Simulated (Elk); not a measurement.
# GdS: near-edge spectrum at the S L2,3 edge

```yaml
crystal:
  lattice:
    - [0.00000, 2.79560, 2.79560]
    - [2.79560, 0.00000, 2.79560]
    - [2.79560, 2.79560, 0.00000]
  atoms:
    - { symbol: Gd, position: [0.00000, 0.00000, 0.00000] }
    - { symbol: S, position: [0.50000, 0.50000, 0.50000] }
```

Atom numbers follow the list: Gd1, S2.

Conventional cell: a = 5.591 Å, b = 5.591 Å, c = 5.591 Å, α = 90.00°, β = 90.00°, γ = 90.00°. Gd (atom 1) has 6 S at 2.80 Å as nearest neighbours. Around S (atom 2) lie 6 Gd at 2.80 Å.

The cell is the one relaxed in the Materials Project (mp-510402), not relaxed further here; entries there can be hypothetical.

Where the f shell is localised, expect the real compound to differ from this run without U.

Runs of this kind can end on a higher state of the open shell or of the magnetic order, so this needn't be the ground state of the method.

Level of theory: Elk 11.2.3 with local patches, DFT, PBE, all-electron APW+lo, Dirac cores, scalar-relativistic bands with second-variational spin-orbit coupling.

Numerical set-up: a Γ-centred 10×10×10 k mesh, Fermi–Dirac smearing of 0.272 eV, R·Kmax = 8 on the mean sphere radius, lmax = 10, spin-polarised from start moments Gd1 up, magnetisation along z, ending with a spin moment of 6.67 μB in the cell; Elk's stock basis has no local orbital for empty d or f shells, so empty levels can lie too high; no run of a second program bears this one out, and levels, gaps and moments can depend on Elk's basis and start; Elk's second-variational spin–orbit coupling lacks p1/2 local orbitals, so p splittings of heavy atoms come out low, by 10 to 20 %.

The S 2p shell is put among the bands by a local orbital, and Im ε is summed over dipole transitions between independent particles: no core hole and no many-body shifts, Lorentzian width 0.27 eV, then smoothed by a Gaussian of σ = 0.45 eV. The mean is that of the xx, yy and zz components. Energies count from the threshold (the core level to the lowest empty state), 151 eV on the Kohn–Sham scale; measured edges lie higher. Transitions from the deeper spin–orbit partner start 1.3 eV higher, and overlap the range shown. Heights depend on the basis, and the smearing of the occupations adds weight just under the threshold. Peak positions grow less certain, by 1 to 2 eV, past some 12 eV over an onset, and fine ripples come from the finite k mesh.

Question: Where do the distinct peaks (prominence of 5 units or more within the range shown) of the orientation-averaged spectrum lie (height, with the largest as 100)?

Answer: 4.3 eV (91), 13.6 eV (100).

Question: Tabulate the spectrum, scaled to 100 at the maximum of the mean.

Answer: 
```csv
E − threshold (eV),mean
-1.4,5
-0.7,8
0.0,14
0.8,24
1.5,35
2.2,51
2.9,67
3.6,82
4.3,91
5.0,85
5.7,72
6.4,58
7.2,48
7.9,45
8.6,48
9.3,53
10.0,57
10.7,54
11.4,54
12.1,69
12.8,91
13.6,100
14.3,93
15.0,82
15.7,71
16.4,67
17.1,68
17.8,71
```

The Elk run behind this (2 atoms in its input) took 11 min of wall time on one thread (processor not recorded). Command: `OMP_NUM_THREADS=1 elk`.
